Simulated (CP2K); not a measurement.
BaO under changes of volume

One of the cells (20.797 Å³/atom); the others are scaled copies at fixed shape and fractional positions:

```
Ba O
1.0
     3.88909    0.00000    0.00000
     1.94454    3.36805    0.00000
     1.94454    1.12268    3.17543
Ba O
1 1
Cartesian
  0.0000 0.0000 0.0000
  3.8891 2.2454 1.5877
```

* Program: CP2K 2026.2
* Functional: LDA
* Potentials or basis: GTH_POTENTIALS Ba GTH-PADE-q10, O GTH-PADE-q6; TZVP-MOLOPT-PBE-GTH basis
* Density cutoff: 8163 eV
* k mesh: 8 × 8 × 8
* Occupations: fermi-dirac, width 0.05 eV
* Spin: no spin polarisation

```csv
volume (Å³/atom),energy over the lowest point (meV/atom),pressure (GPa),gap on the mesh (eV)
19.549,9.21,3.8,1.53
19.965,2.09,1.7,1.62
20.381,0.00,-0.1,1.71
20.797,?,?,?
21.213,8.73,-3.2,1.86
21.629,18.64,-4.5,1.93
22.045,31.72,-5.6,1.99
```

**Question.** What does the run at 20.797 Å³/atom give?

**Answer.** Energy over the lowest point 2.38 meV/atom; pressure -1.7 GPa; gap on the mesh 1.79 eV.

Worked out: A Birch-Murnaghan fit of order 3 (a polynomial in V^(-2/3)) to the other rows has its minimum at 20.36 Å³/atom with B0 = V·E''(V) = 85 GPa and B' = 4.6. It gives 2.37 meV/atom at 20.797 Å³/atom, against the run's 2.38, and -dE/dV = -1.7 GPa, against -1.7. A straight line through the other rows of the gap, of slope 3.84 eV per unit of ln V (its deformation potential), gives 1.78 eV, against the run's 1.79.

Energies are extrapolated to zero smearing.

Caveats: spin-orbit coupling is left out, which moves the levels of the heavy elements; the basis of atomic orbitals isn't converged, which shifts pressures, moduli and gaps.

A mesh can miss the band edges.

Timing: 7 timed runs behind this (LDA single point; inputs of 2 atoms) needed 89 s to 1.7 min of wall time each (median 97 s), on one thread of Arm Neoverse V1. Launch command: `OMP_NUM_THREADS=1 cp2k.psmp -i bao_eos.inp -o bao_eos.out`. The hosts were shared, so the times are rough.
